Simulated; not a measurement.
One structure, 4 elements: SnO, SnS, SnSe, SnTe

Plane-wave DFT with scalar-relativistic PAW potentials, cutoff 420 eV, Γ-centred meshes chosen by cell and gap, Gaussian smearing with energies taken to zero width. Every cell was relaxed (cell and atoms) in a run of its own, within the symmetry of its start. Functional: PBEsol.

All members share space group Fm-3m and the same sites; only the element on one set of sites changes (O, S, Se, Te). Members needn't be the stable form of their composition. Energies over the elements, where given, are against the elements' standard states in the same functional (H₂, N₂, O₂ and halogens uncorrected, Hg as a solid). The first member:

Space group Fm-3m (No. 225). a = 5.040 Å, b = 5.040 Å, c = 5.040 Å, α = 90.00°, β = 90.00°, γ = 90.00°
| atom | site | symmetry | x | y | z |
| --- | --- | --- | --- | --- | --- |
| Sn | 4a | m-3m | 0.0000 | 0.0000 | 0.0000 |
| O | 4b | m-3m | 0.5000 | 0.0000 | 0.0000 |

| compound | V (Å³/atom) | a (Å) | gap on mesh (eV) | energy over elements (eV/atom) |
| --- | --- | --- | --- | --- |
| SnO | 16.00 | 5.040 | 0.56 | -0.872 |
| SnS | 23.63 | 5.739 | 0.70 | -0.447 |
| SnTe | 31.07 | 6.287 | 0.16 | -0.277 |

Predict the member with Se.

V (Å³/atom) 26.27, a (Å) 5.946, gap on mesh (eV) 0.75, energy over elements (eV/atom) -0.437. Interpolating linearly in period between S and Te would give 27.35 Å³/atom (4.1 % too large) and a gap of 0.43 eV, with -0.362 eV/atom over the elements. Over the whole series the volume grows at each step down the group; the gap has no steady trend; binding against the elements weakens. Less electronegative, larger anions gain less from charge transfer and lattice energy, in line with the weaker binding.

Spin-orbit coupling is left out, which matters for the bands of heavy elements.

Cost: 9 timed runs behind this (inputs of 2 to 32 atoms) took 3.1 to 24 s of wall time each (median 5.5 s), on 1 to 8 threads of various Arm Neoverse and Intel Xeon processors (where recorded). Some hosts were shared, so the times are rough. The program was a development build.
